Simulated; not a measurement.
YZn:

```xyz
2
Lattice="0.0000 2.9630 2.9630 2.9630 0.0000 2.9630 2.9630 2.9630 0.0000" Properties=species:S:1:pos:R:3 pbc="T T T"
Y     0.0000    0.0000    0.0000
Zn    2.9630    2.9630    2.9630
```

The cell comes from a database or a generator and needn't be the stable form of this composition.

```yaml
Program: an electronic-structure code
Task: relaxation of cell and atoms
Functional: PBEsol
Potentials_or_basis: built-in PAW
Cutoff: "420 eV (not typed: the program's choice for these potentials)"
k_mesh: 8 × 8 × 8
Occupations: fermi-dirac, width 0.05 eV
Spin: no spin polarisation
```

At the start: volume 26.01 Å³/atom.

Q: Where does the relaxation end?

A: It ends after 5 steps and the volume is 24.76 Å³/atom (-4.8 %); space group Fm-3m (No. 225, to 0.05 Å).

Step by step:
| step | energy change (eV) | largest force (eV/Å) | volume (Å³) |
| --- | --- | --- | --- |
| 1 | 0.0000 | 0.0000 | 52.03 |
| 2 | -0.0170 | 0.0000 | 48.44 |
| 3 | -0.0213 | 0.0000 | 49.61 |
| 4 | -0.0213 | 0.0000 | 49.53 |
| 5 | -0.0210 | 0.0000 | 49.53 |

Final structure:
```
Y Zn
1.0
     0.00000    2.91477    2.91477
     2.91477    0.00000    2.91477
     2.91477    2.91477    0.00000
Y Zn
1 1
Cartesian
  0.0000 0.0000 0.0000
  2.9148 2.9148 2.9148
```

Caveat: the plane-wave basis is chosen anew once the cell has moved, so the energies of steps on either side of that aren't comparable; the PAW data sets come from PBE, with cores solved anew for the run's functional, which leaves a small shift of forces and pressure.

Run time: the PBEsol cell relaxation behind this (2 atoms in its input) took 4.5 s (wall time) on 2 threads of Arm Neoverse V1, with a peak memory of 0.34 GiB. Command: `dft run input.yaml --threads 2 --pin off --max-ram 5632MiB --backend cpu --events-out ev --progress --plain --runs-dir out`. The host was shared with other jobs. The program was a development build.
